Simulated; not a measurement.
CaHI (started from an entry of an open crystallographic database) with hydrogen sites as listed, relaxed with r2SCAN+rVV10. The symmetry is P4/nmm (No. 129, tetragonal); a = 4.002 Å, c = 8.764 Å in the conventional setting, 23.40 Å³ an atom. Around Ca lie 4 H at 2.34 Å and 4 I at 3.24 Å; around H lie 4 Ca at 2.34 Å and 4 I at 3.43 Å; around I lie 4 Ca at 3.24 Å and 4 H at 3.43 Å.

```yaml
crystal:
  lattice:
    - [4.00236, 0.00000, 0.00000]
    - [0.00000, 4.00236, 0.00000]
    - [0.00000, 0.00000, 8.76445]
  atoms:
    - { symbol: Ca, position: [0.00000, 0.50000, 0.13836] }
    - { symbol: Ca, position: [0.50000, 0.00000, 0.86164] }
    - { symbol: H, position: [0.00000, 0.00000, 0.00000] }
    - { symbol: H, position: [0.50000, 0.50000, 0.00000] }
    - { symbol: I, position: [0.00000, 0.50000, 0.68229] }
    - { symbol: I, position: [0.50000, 0.00000, 0.31771] }
```

3 runs of a PAW code on this cell differ in the functional (and in the settings that go with it). Levels are in eV from each run's valence top; v1 is the last filled band, c1 the first empty one.

Run A, mean stress +5.6 GPa (compression positive):
```
point     v5     v3     v1     c1     c2     c3
    Γ  -1.64  -0.84  -0.42  11.25  11.28  12.64
    X  -3.46  -0.83  -0.35  11.54  11.54  12.97
    M  -2.94  -2.77  -1.64  10.26  10.26  13.31
    Z  -0.86  -0.40   0.00  11.10  11.71  11.87
    R  -2.75  -1.40  -0.35  12.36  12.36  13.26
    A  -3.56  -2.37  -1.66  11.17  11.17  11.88
```

Run B, mean stress -2.5 GPa (compression positive):
```
point     v5     v3     v1    c1    c2    c3
    Γ  -1.05  -0.81  -0.50  3.29  3.58  4.34
    X  -2.42  -0.63  -0.50  3.56  3.56  4.34
    M  -2.36  -1.67  -1.50  2.92  2.92  5.33
    Z  -0.83  -0.48   0.00  3.22  3.73  4.26
    R  -1.85  -1.18  -0.50  3.97  3.97  4.43
    A  -2.48  -1.58  -1.55  3.71  3.71  4.24
```

Run C, mean stress +0.7 GPa (compression positive):
```
point     v5     v3     v1    c1    c2    c3
    Γ  -1.12  -0.78  -0.47  3.96  4.27  5.01
    X  -2.45  -0.64  -0.46  4.25  4.25  5.01
    M  -2.35  -1.77  -1.45  3.66  3.66  6.05
    Z  -0.80  -0.45   0.00  3.89  4.53  5.01
    R  -1.89  -1.15  -0.46  4.65  4.65  5.10
    A  -2.52  -1.65  -1.48  4.44  4.44  4.97
```

Q: Match the runs to LDA, r2SCAN, Hartree-Fock.

A: A is Hartree-Fock, B is LDA, C is r2SCAN. In order of the gap: LDA 2.92, r2SCAN 3.66, Hartree-Fock 10.26 eV.

The values are computed, spin-unpolarised, and not measurements.

No spin-orbit coupling is included; it can move band edges with weight on the heavy atoms by tenths of an eV.

The program warns that its thresholds are loose for a hybrid's stress.

The meshes of the hybrids are coarse, so their gaps aren't converged to the digits shown.

Timing: 6 timed runs behind this (inputs of 6 atoms) took 4 to 95 s of wall time each (median 14 s), on 2 threads of AMD EPYC 7R13 (Zen 3), plus one NVIDIA H100 GPU for one of the runs. Of these: LDA single point, 4 s on 2 threads; r2SCAN single point, 7.9 s on 2 threads; r2SCAN+rVV10 relaxation, 72 s on 2 threads. Each time covers all that its run computed. The hosts were shared with other jobs. The program was a development build.
